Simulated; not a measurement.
**Does relaxation matter for the field gradients of BiIO4?**

Start: a Materials Project structure (computed, not necessarily an observed phase), taken as it stands.

```cif
data_BiIO4
_symmetry_space_group_name_H-M 'Pca2_1'
_symmetry_Int_Tables_number 29
_cell_length_a 5.6411
_cell_length_b 11.0681
_cell_length_c 5.7123
_cell_angle_alpha 90.000
_cell_angle_beta 90.000
_cell_angle_gamma 90.000
loop_
_atom_site_label
_atom_site_type_symbol
_atom_site_symmetry_multiplicity
_atom_site_Wyckoff_symbol
_atom_site_fract_x
_atom_site_fract_y
_atom_site_fract_z
Bi Bi 4 a 0.4832 0.1097 0.3075
I I 4 a 0.0026 0.3667 0.3303
O9 O 4 a 0.2404 0.0002 0.0701
O13 O 4 a 0.1211 0.2197 0.4238
O17 O 4 a 0.8469 0.2964 0.0839
O21 O 4 a 0.2544 0.4312 0.1728
```

One atom of each set is listed.

Method: Kohn–Sham DFT, PBE, plane waves and PAW, scalar-relativistic, 420 eV cutoff, Γ-centred 4×2×4 k-points, Fermi–Dirac smearing 0.02 eV.

The largest force at the start is 0.93 eV/Å. Relaxing the ions at fixed cell moves them by 0.048 Å at most (atom 22, O) and 0.032 Å rms.

```tsv
site	moved (Å)	first shell before	first shell after	V_zz before (10²¹ V/m²)	η before
Bi	0.024	7 O at 2.28–2.77 Å; also 1 O at 3.18 Å	7 O at 2.30–2.76 Å	16.10	0.74
I	0.032	3 O at 1.83–1.84 Å	3 O at 1.86 Å	-51.9	0.05
O9	0.016	4 Bi at 2.28–2.48 Å	4 Bi at 2.30–2.46 Å	2.43	0.37
O13	0.016	1 I at 1.84 Å	1 I at 1.86 Å	13.70	0.43
O17	0.040	1 I at 1.83 Å	1 I at 1.86 Å	13.29	0.08
O21	0.048	1 I at 1.83 Å	1 I at 1.86 Å	13.43	0.15
```

(1) What are V_zz and η after the relaxation?

Results:

(1) 

```csv
site,V_zz after,η after,change of V_zz
Bi,13.51,0.76,-2.59
I,-49.3,0.03,+2.66
O9,2.06,0.36,-0.37
O13,14.16,0.40,+0.46
O17,13.76,0.10,+0.47
O21,13.71,0.20,+0.28
```

The largest change of V_zz is on I, from -51.9 to -49.3. In per cent, |V_zz| changes by -16 on Bi, -5 on I, -15 to +4 on O (all sites that start above 0.5).

Spin–orbit coupling is left out, which by the program's warning shifts gradients at and beside heavy atoms such as Bi by some per cent, and by up to a factor of two.

Time and hardware: of two timed runs behind this (inputs of 24 atoms), the shorter took 1.9 min of wall time and the longer 7.2 min, on one thread of Arm Neoverse V2. Launch command: `dft run input.yaml --threads 1 --pin off --max-ram 3072MiB --backend cpu --events-out ev --progress --plain --runs-dir out`. The hosts were shared, and the program was a development build.
